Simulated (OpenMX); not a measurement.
Here is an OpenMX 3.8.5 calculation.

The input LuAs.dat:

```
System.CurrrentDirectory             ./
System.Name                          LuAs
DATA.PATH                            ./DFT_DATA13
level.of.stdout                      1
level.of.fileout                     1
Species.Number                       2
<Definition.of.Atomic.Species
  Lu  Lu8.0-s2p2d1f1         Lu_PBE13
  As  As7.0-s3p2d1           As_PBE13
Definition.of.Atomic.Species>

Atoms.Number                         2
Atoms.SpeciesAndCoordinates.Unit     FRAC
<Atoms.SpeciesAndCoordinates
    1  Lu    0.5000000000    0.5000000000    0.5000000000   5.500  5.500
    2  As    0.0074741993    0.0000000000    0.0000000000   7.500  7.500
Atoms.SpeciesAndCoordinates>

Atoms.UnitVectors.Unit               Ang
<Atoms.UnitVectors
     0.0000000000    2.8381907470    2.8381907470
     2.8381907470    0.0000000000    2.8381907470
     2.8381907470    2.8381907470    0.0000000000
Atoms.UnitVectors>

scf.XcType                           GGA-PBE
scf.SpinPolarization                 off
scf.ElectronicTemperature            580.226
scf.energycutoff                     700.0
scf.maxIter                          100
scf.EigenvalueSolver                 band
scf.Kgrid                            7 7 7
scf.Mixing.Type                      rmm-diisk
scf.Init.Mixing.Weight               0.05
scf.Min.Mixing.Weight                0.001
scf.Max.Mixing.Weight                0.3
scf.Mixing.History                   25
scf.Mixing.StartPulay                8
scf.criterion                        1.0e-8
MD.Type                              nomd
scf.fixed.grid                       0.000000000000 0.000000000000 0.000000000000
```

Potentials or basis: OpenMX 2013 PBE set, Lu8.0-s2p2d1f1, As7.0-s3p2d1, grid cutoff 700 Ry.

Launch:

```bash
$ openmx LuAs.dat -nt 1 > LuAs.std
```

(1) Predict the largest force.

(2) Predict the Mulliken charges.

Answers

(1) 0.191 eV/Å.

(2) Lu +0.24; As -0.24 e.

Caveat: the basis of atomic orbitals isn't converged, which shifts pressures, moduli and gaps.

Cost: the PBE single point behind this (2 atoms in its input) took 1.9 min on one thread of Arm Neoverse V1. The host was shared with other jobs, which can slow a run.
